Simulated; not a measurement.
WO3:

```
W O
1.0
     7.29800    0.00000    0.00000
    -3.64900    6.32025    0.00000
     0.00000    0.00000    3.89900
W O
3 9
Direct
  0.00000 0.50000 0.00000
  0.50000 0.50000 0.00000
  0.50000 0.00000 0.00000
  0.42400 0.21200 0.00000
  0.21200 0.78800 0.00000
  0.78800 0.57600 0.00000
  0.57600 0.78800 0.00000
  0.78800 0.21200 0.00000
  0.21200 0.42400 0.00000
  0.00000 0.50000 0.50000
  0.50000 0.50000 0.50000
  0.50000 0.00000 0.50000
```

- Program: an electronic-structure code
- Task: relaxation of cell and atoms
- Functional: PBEsol
- Dispersion: D3(BJ)
- Potentials or basis: built-in PAW
- Cutoff: 420 eV (not typed: the program's choice for these potentials)
- k mesh: 4 × 4 × 7
- Occupations: fermi-dirac, width 0.05 eV
- Spin: no spin polarisation

At the start: volume 14.99 Å³/atom.

How do energy, volume and symmetry change on relaxing?

It ends after 7 steps and the volume is 14.87 Å³/atom (-0.8 %); space group P6/mmm (No. 191, to 0.05 Å).

Step by step:
```tsv
step	energy change (eV)	largest force (eV/Å)	volume (Å³)
1	0.0000	0.1311	179.84
2	-0.2827	0.0487	178.13
3	-0.2820	0.0053	178.53
4	-0.2825	0.0006	178.42
5	-0.2809	0.0006	178.42
6	-0.2809	0.0001	178.41
7	-0.2809	0.0001	178.41
```

Final structure:
```
W O
1.0
     7.37025    0.00000    0.00000
    -3.68512    6.38282    0.00000
     0.00000    0.00000    3.79255
W O
3 9
Direct
  0.00000 0.50000 0.00000
  0.50000 0.50000 0.00000
  0.50000 0.00000 0.00000
  0.42826 0.21413 0.00000
  0.21413 0.78587 0.00000
  0.78587 0.57174 0.00000
  0.57174 0.78587 0.00000
  0.78587 0.21413 0.00000
  0.21413 0.42826 0.00000
  0.00000 0.50000 0.50000
  0.50000 0.50000 0.50000
  0.50000 0.00000 0.50000
```

Caveat: the plane-wave basis is chosen anew once the cell has moved, so the energies of steps on either side of that aren't comparable; the pressure holds a Pulay correction of +0.6 GPa for the finite cutoff; the PAW data sets come from PBE, with cores solved anew for the run's functional, which leaves a small shift of forces and pressure.

The PBEsol+D3(BJ) cell relaxation behind this (12 atoms in its input) took 31 s (wall time) on 4 threads of Arm Neoverse V1, with a peak memory of 0.63 GiB. Command: `dft run input.yaml --threads 4 --pin off --max-ram 11264MiB --backend cpu --events-out ev --progress --plain --runs-dir out`. The host was shared, so the time is rough. The program was a development build.
